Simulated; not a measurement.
## ThS: convergence with cutoff

The system is ThS.

```xyz
2
Lattice="0.0000 2.8410 2.8410 2.8410 0.0000 2.8410 2.8410 2.8410 0.0000" Properties=species:S:1:pos:R:3 pbc="T T T"
Th    0.0000    0.0000    0.0000
S     2.8410    2.8410    2.8410
```

| Item | Value |
| --- | --- |
| Program | unnamed code |
| Task | convergence study |
| Functional | PBE |
| Potentials or basis | all-electron LAPW, scalar-relativistic |
| Cutoff | 80 eV |
| Density cutoff | 320 eV |
| Basis error allowed | 0.001 eV/atom |
| k mesh | 8 × 8 × 8 |
| Occupations | fermi-dirac, width 0.05 eV |
| Spin | no spin polarisation |

These are the settings of the first run; the series varies cutoff, with any setting tied to it.

Hardware: 2 threads of AMD EPYC 9R14 (Zen 4), with other jobs on the host.

Task: The values tried are 80 eV, 110 eV, 140 eV, 180 eV, 230 eV, 290 eV, 360 eV, 450 eV, 560 eV, loosest first. From which on does the energy stay within 1 meV/atom of the tightest run that finished?

Result: From 180 eV on.

| cutoff | energy less the tightest run, at zero smearing (meV/atom) | pressure (GPa) | SCF cycles | CPU time (s) | peak memory (GiB) |
| --- | --- | --- | --- | --- | --- |
| 80 eV | 124.26 | 2.96 | 9 | 3.2 | 0.3 |
| 110 eV | 19.37 | 2.50 | 9 | 3.5 | 0.31 |
| 140 eV | 3.76 | 2.43 | 9 | 3.4 | 0.32 |
| 180 eV | 0.52 | 2.42 | 9 | 3.9 | 0.33 |
| 230 eV | 0.04 | 2.42 | 9 | 5.3 | 0.35 |
| 290 eV | 0.01 | 2.42 | 9 | 7.2 | 0.39 |
| 360 eV | 0.00 | 2.42 | 9 | 10 | 0.46 |
| 450 eV | 0.00 | 2.42 | 9 | 14 | 0.56 |
| 560 eV | 0.00 | 2.42 | 9 | 21 | 0.69 |

Against the tightest run, the pressure stays within 0.1 GPa from 110 eV on. The tightest run that finished is the yardstick and may itself not be fully converged.
